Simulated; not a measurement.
**Ti5Te4 (database structure): how the settings move a single-point run**

How sensitive is a single-point run of Ti5Te4 (database structure) to its settings? A reference run comes first, then four runs with altered input.

Method: reference: DFT PBE, plane waves, PAW, scalar-relativistic, no spin polarisation.

### Step 1. The system as given

Symmetry: I4/m, No. 87, tetragonal system. The conventional cell has a = 10.194 Å, b = 10.194 Å, c = 3.783 Å, α = 90.00°, β = 90.00°, γ = 90.00°. Around Te (site symmetry m) lie 6 Ti at 2.78 to 2.91 Å. Around Ti (site symmetry 4/m) lie 4 Te at 2.91 Å and 8 Ti at 2.96 Å. Ti (site symmetry m) has 5 Te at 2.78 to 2.83 Å and 2 Ti at 2.96 Å as nearest neighbours.

As a file:

```cif
data_structure
_symmetry_space_group_name_H-M 'I4/m'
_symmetry_Int_Tables_number 87
_cell_length_a 10.1945
_cell_length_b 10.1945
_cell_length_c 3.7833
_cell_angle_alpha 90.000
_cell_angle_beta 90.000
_cell_angle_gamma 90.000
_cell_volume 393.19
loop_
_atom_site_label
_atom_site_type_symbol
_atom_site_symmetry_multiplicity
_atom_site_Wyckoff_symbol
_atom_site_fract_x
_atom_site_fract_y
_atom_site_fract_z
_atom_site_occupancy
Te1 Te 8 h 0.55890 0.77970 0.50000 1
Ti1 Ti 2 a 0.00000 0.00000 0.00000 1
Ti2 Ti 8 h 0.81440 0.87520 0.50000 1
```

### Step 2. Baseline

Contents of input.yaml:

```yaml
crystal:
  lattice:
    - [0.0, 0.0, 3.783306]
    - [5.097233, -5.097233, 1.891653]
    - [5.097233, 5.097233, -1.891653]
  atoms:
    - { symbol: Te, position: [0.2797, 0.7792, 0.3386] }
    - { symbol: Te, position: [0.0589, 0.6614, 0.7792] }
    - { symbol: Te, position: [0.7203, 0.2208, 0.6614] }
    - { symbol: Te, position: [0.9411, 0.3386, 0.2208] }
    - { symbol: Ti, position: [0.0, 0.0, 0.0] }
    - { symbol: Ti, position: [0.3752, 0.9392, 0.6896] }
    - { symbol: Ti, position: [0.3144, 0.3104, 0.9392] }
    - { symbol: Ti, position: [0.6248, 0.0608, 0.3104] }
    - { symbol: Ti, position: [0.6856, 0.6896, 0.0608] }
  symmetry: { tolerance: 0.0003 }
kpoints:
  mp_grid: { grid: [5, 5, 5], shift: [0, 0, 0] }
magnetization:
  spin_polarized: false
scf:
  occupations: { method: gaussian, width: 0.0178 }
hamiltonian:
  pseudopotentials: { kind: paw }
  xc: pbe
basis:
  ecutwfc: 420
output:
  forces: true
  stress: true
  eigenvalues: true
  write_density: true
  write_potential: true
  elf: true
  volumetric_format: npy
```

The run is started by

```
dft run input.yaml --threads 1 --pin off --max-ram 2560MiB --backend cpu --events-out ev --progress --plain --runs-dir out
```

### Step 3. Changed: symmetry.detect false, occupations.method tetrahedron_uncorrected, pseudopotentials.source jth, tolerance left out, width left out

input.yaml: that of step 2 with these lines changed.

```diff
@@ -15,3 +15,3 @@
     - { symbol: Ti, position: [0.6856, 0.6896, 0.0608] }
-  symmetry: { tolerance: 0.0003 }
+  symmetry: { detect: false }
 kpoints:
@@ -21,5 +21,5 @@
 scf:
-  occupations: { method: gaussian, width: 0.0178 }
+  occupations: { method: tetrahedron_uncorrected }
 hamiltonian:
-  pseudopotentials: { kind: paw }
+  pseudopotentials: { kind: paw, source: jth }
   xc: pbe
@@ -31,5 +31 @@
   eigenvalues: true
-  write_density: true
-  write_potential: true
-  elf: true
-  volumetric_format: npy
```

### Step 4. Variant: xc rpbe

input.yaml: that of step 2 with these lines changed.

```diff
@@ -24,3 +24,3 @@
   pseudopotentials: { kind: paw }
-  xc: pbe
+  xc: rpbe
 basis:
@@ -31,5 +31 @@
   eigenvalues: true
-  write_density: true
-  write_potential: true
-  elf: true
-  volumetric_format: npy
```

### Step 5. Variant: starting moments, spin_polarized true, occupations.method fermi_dirac, occupations.width 0.001, pseudopotentials.kind nc, pseudopotentials.accuracy standard

Contents of input.yaml:

```yaml
crystal:
  lattice:
    - [0.0, 0.0, 3.783306]
    - [5.097233, -5.097233, 1.891653]
    - [5.097233, 5.097233, -1.891653]
  atoms:
    - { symbol: Te, position: [0.2797, 0.7792, 0.3386], spin: 1.0 }
    - { symbol: Te, position: [0.0589, 0.6614, 0.7792], spin: -2.0 }
    - { symbol: Te, position: [0.7203, 0.2208, 0.6614], spin: 0.5 }
    - { symbol: Te, position: [0.9411, 0.3386, 0.2208], spin: -1.0 }
    - { symbol: Ti, position: [0.0, 0.0, 0.0], spin: 0.5 }
    - { symbol: Ti, position: [0.3752, 0.9392, 0.6896], spin: 0.5 }
    - { symbol: Ti, position: [0.3144, 0.3104, 0.9392], spin: 1.0 }
    - { symbol: Ti, position: [0.6248, 0.0608, 0.3104], spin: 1.0 }
    - { symbol: Ti, position: [0.6856, 0.6896, 0.0608], spin: 4.0 }
  symmetry: { tolerance: 0.0003 }
kpoints:
  mp_grid: { grid: [5, 5, 5], shift: [0, 0, 0] }
magnetization:
  spin_polarized: true
scf:
  occupations: { method: fermi_dirac, width: 0.001 }
hamiltonian:
  pseudopotentials: { kind: nc, accuracy: standard }
  xc: pbe
basis:
  ecutwfc: 420
output:
  forces: true
  stress: true
  eigenvalues: true
```

### Step 6. Variant: lower_state_search standard, chi_scale 0.0

input.yaml: that of step 2 with these lines changed.

```diff
@@ -22,2 +22,4 @@
   occupations: { method: gaussian, width: 0.0178 }
+  lower_state_search: standard
+  initial_density: { chi_scale: 0.0 }
 hamiltonian:
```

Before running it: what results should come out? Wanted: for each run, ending; energy change; pressure; gap; abs. moment; force.

As calculated:

```csv
run,ending,energy change,pressure (GPa),gap (eV),abs. moment (μB),force (eV/Å),cycles,time
reference,converged,0,-0.5,0.00,0.00,0.24,7,30 s
"1: symmetry.detect false, occupations.method tetrahedron_uncorrected, pseudopotentials.source jth, tolerance left out, width left out",converged,not comparable,0.1,0.00,0.00,0.25,18,2.3 min
2: xc rpbe,converged,not comparable,1.9,0.00,0.00,0.22,7,21 s
"3: starting moments, spin_polarized true, occupations.method fermi_dirac, occupations.width 0.001, pseudopotentials.kind nc, pseudopotentials.accuracy standard",converged,not comparable,-5.7,-,0.18,0.19,28,6.3 min
"4: lower_state_search standard, chi_scale 0.0",converged,0.0 meV/atom,-0.5,0.00,0.00,0.24,11,30 s
```

Times don't compare one to one where runs were asked for different outputs or read a saved state (see the inputs); cycles may leave out searches for a lower state.

Residual by cycle in the longest SCF loop of each run; runs are numbered as in the table. The quantity is the density residual dr2, in eV.

```csv
cycle,reference,run 1,run 2,run 3,run 4
1,0.0169,40.2,0.0212,76.8,24.8
3,2.8e-4,8.56,5.1e-4,1.87,0.546
6,1.6e-7,0.0746,2.3e-7,0.021,0.00149
8,-,0.0182,-,0.00335,1.7e-5
11,-,1.3e-4,-,0.00624,1.3e-8
13,-,1.8e-5,-,0.0042,-
16,-,3.0e-7,-,0.00111,-
18,-,5.7e-8,-,9.9e-6,-
21,-,-,-,7.5e-6,-
23,-,-,-,4.1e-7,-
26,-,-,-,2.3e-8,-
28,-,-,-,8.4e-10,-
```

**Reading.** «lower_state_search standard, chi_scale 0.0» leaves the energy as it was. Runs 1 and 3 ran under the cutoff that the potentials recommend, as the log warns, so basis error is mixed into their values, and swamps them where the cutoff is far short.

Caveats on the reference run: it is run without spin, though an odd electron count or open d shells could carry moments; its mesh is coarse for a cell with so small a gap or none.

Cost: 5 timed runs behind this (inputs of 9 atoms) took 21 s to 6.3 min of wall time each (median 30 s), on one thread of Arm Neoverse V1. The hosts were shared, so the times are rough. The program was a development build.
